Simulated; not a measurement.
Crystal: ZnNi.

```
Zn Ni
1.0
     2.75418    0.00000    0.00000
     0.00000    2.75418    0.00000
     0.00000    0.00000    3.21400
Zn Ni
1 1
Direct
  0.50000 0.50000 0.50000
  0.00000 0.00000 0.00000
```

| Item | Value |
| --- | --- |
| Program | unnamed code |
| Task | relaxation of cell and atoms |
| Functional | RPBE |
| Potentials or basis | all-electron LAPW, scalar-relativistic |
| Basis error allowed | 0.001 eV/atom |
| k mesh | 7 × 7 × 6 |
| Occupations | fermi-dirac, width 0.05 eV |
| Spin | collinear spin, ferromagnetic start |
| Starting moments | [0.0, 1.0] μB |

At the start: volume 12.19 Å³/atom.

Task: Where does the relaxation end?

Result: Over 6 steps the energy falls by 4.7 meV/atom and the volume is 12.48 Å³/atom (+2.4 %); space group P4/mmm (No. 123, to 0.05 Å); moment 0.00 μB per cell.

Step by step:
| step | energy change (eV) | largest force (eV/Å) | volume (Å³) |
| --- | --- | --- | --- |
| 1 | 0.0000 | 0.0000 | 24.38 |
| 2 | -0.0058 | 0.0000 | 24.69 |
| 3 | -0.0087 | 0.0000 | 24.99 |
| 4 | -0.0092 | 0.0000 | 24.95 |
| 5 | -0.0093 | 0.0000 | 24.96 |
| 6 | -0.0094 | 0.0000 | 24.96 |

Final structure:
```
Zn Ni
1.0
     2.73859    0.00000    0.00000
     0.00000    2.73859    0.00000
     0.00000    0.00000    3.32746
Zn Ni
1 1
Direct
  0.50000 0.50000 0.50000
  0.00000 0.00000 0.00000
```

Caveat: the k mesh is thin for a metal, which can move the energy by tens of meV per atom; the starting moments weren't kept.

Cost: the RPBE cell relaxation behind this (2 atoms in its input) took 62 s of wall time on 2 threads of Arm Neoverse V1, with a peak memory of 0.46 GiB. Launch command: `dft run input.yaml --threads 2 --pin off --max-ram 6144MiB --backend cpu --events-out ev --progress --plain --runs-dir out`. The host was shared, and the program was a development build.
